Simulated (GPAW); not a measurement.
Runs of GPAW 26.7.0 on Ge2Mo. It takes space group I4/mmm (No. 139, tetragonal). Conventional cell: a = 3.320 Å, b = 3.320 Å, c = 8.186 Å, α = 90.00°, β = 90.00°, γ = 90.00°. Mo (site symmetry 4/mmm) is surrounded by 10 Ge at 2.70 to 2.77 Å. Ge (site symmetry 4mm) has 5 Ge at 2.65 to 2.76 Å and 5 Mo at 2.70 to 2.77 Å as nearest neighbours. The cell comes from a database or a generator and needn't be the stable form of this composition.

| task | level | potentials or basis | cell | k mesh | smearing | band path | band points | mesh quality | gap on the mesh (eV) | pressure (GPa) | V0 of scaled cells (Å³/atom) | B0 (GPa) | largest force (eV/Å) |
| --- | --- | --- | --- | --- | --- | --- | --- | --- | --- | --- | --- | --- | --- |
| equation of state | PBEsol | PAW data sets generated in the run's folder for this functional, pw | as given | 7 × 7 × 7 | fermi-dirac 0.05 eV | - | - | coarse | - | - | 14.84 | 184 | - |
| single point | PBEsol | PAW data sets generated in the run's folder for this functional, pw | as given | 11 × 11 × 11 | gaussian 0.02 eV | - | - | not flagged | none | -2.5 | - | - | 0.08 |
| single point | PBEsol | PAW data sets generated in the run's folder for this functional, pw | as given | 11 × 11 × 11 | gaussian 0.05 eV | - | - | not flagged | none | -2.5 | - | - | 0.08 |
| band structure | LDA | the program's PAW data sets (release 1.2.1) made for this functional, pw | as given | 7 × 7 × 7 | fermi-dirac 0.05 eV | GXYSGZS1NPY1Z,XP | 100 | coarse | - | -6.1 | - | - | 0.03 |
| band structure | PBEsol | PAW data sets generated in the run's folder for this functional, pw | as given | 7 × 7 × 7 | fermi-dirac 0.05 eV | GXYSGZS1NPY1Z,XP | 100 | coarse | - | -2.5 | - | - | 0.05 |
| single point | PBEsol | PAW data sets generated in the run's folder for this functional, pw | the cell as VASP's run set it | 11 × 11 × 11 | gaussian 0.02 eV | - | - | not flagged | none | -2.5 | - | - | 0.08 |
| equation of state | LDA | the program's PAW data sets (release 1.2.1) made for this functional, pw | as given | 7 × 7 × 7 | fermi-dirac 0.05 eV | - | - | coarse | - | - | 14.53 | (a) | - |
| single point | PBEsol | PAW data sets generated in the run's folder for this functional, pw | as given | 11 × 11 × 11 | fermi-dirac 0.05 eV | - | - | not flagged | none | -2.5 | - | - | (b) |

Alike in all rows: no spin polarisation; cutoff (eV) 600.

Question: Fill in the values left out.

Answer: (a) 193; (b) 0.07.

Caveats: some runs use coarse meshes; the cell was scaled at fixed shape and fractional positions, which overstates the stiffness of a crystal with free parameters, most of all of layers and chains (some runs).

A k mesh can miss the band edges, and the runs leave out spin-orbit coupling on Ge, Mo.

A gap of «none» marks a metal or a gap under the smearing width.

Not every run made on this cell is shown here.

Wall-clock times with 3 atoms in the input: LDA band structure, 95 s; PBEsol band structure, 98 s; PBEsol single point (4 runs), 1.9 to 2.2 min each; LDA equation of state, 4.1 min; PBEsol equation of state, 7.1 min. They ran on one thread of various Arm Neoverse and Intel Xeon processors. The times give a sense of scale, and aren't a controlled comparison. The hosts were shared, so the times are rough.
